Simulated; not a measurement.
# One atom moved over a plane in TlSn

Level of theory: DFT PBEsol, scalar-relativistic, plane waves, PAW. Settings: plane waves to 420 eV, k-mesh 14×14×12 (Γ-centred), Gaussian smearing 0.15 eV. Spin–orbit coupling is left out, which can shift energies with elements as heavy as these. No spin polarisation. Energies are free energies at this smearing, counted from the undisturbed cell; pressure is positive in compression.

The starting cell (as given, not relaxed at this level; it stands at -1.7 GPa, and it needn't be the usual structure):

```
CELL_PARAMETERS angstrom
3.61473 0.00000 0.00000
0.00000 3.61473 0.00000
0.00000 0.00000 4.37500
ATOMIC_POSITIONS crystal
Tl 0.00000 0.00000 0.00000
Sn 0.50000 0.50000 0.50000
```

Atom 2 (Sn) is moved by p along (0.707, 0.707, 0.000) and q along (0.000, 0.000, 1.000) (Å), all else fixed. Points are written (p, q).

p was sampled at -0.600, -0.300, 0.000, 0.300, 0.600 and q at -0.600, -0.300, 0.000, 0.300, 0.600.

Task: Where on the computed points is the energy highest, and how high?

Result: At (-0.600, -0.600), (-0.600, 0.600), (0.600, -0.600), (0.600, 0.600): 1.03 eV/cell.

Task: Away from (0, 0), which computed point is lowest?

Result: (-0.300, 0.000), (0.300, 0.000): 0.05 eV/cell.

The map, in eV/cell:

```csv
p \ q,-0.600,-0.300,0.000,0.300,0.600
-0.600,1.03,0.41,0.21,0.41,1.03
-0.300,0.54,0.17,0.05,0.17,0.54
0.000,0.41,0.10,0.00,0.10,0.41
0.300,0.54,0.17,0.05,0.17,0.54
0.600,1.03,0.41,0.21,0.41,1.03
```

Time and hardware: 9 of the runs behind this (PBEsol single point; inputs of 2 atoms) took 13 to 83 s of wall time each (median 39 s), on one thread of Arm Neoverse V1. Launch command: `dft run input.yaml --threads 1 --pin off --max-ram 2560MiB --backend cpu --events-out ev --progress --plain --runs-dir out`. The hosts were shared, so the times are rough. The program was a development build.
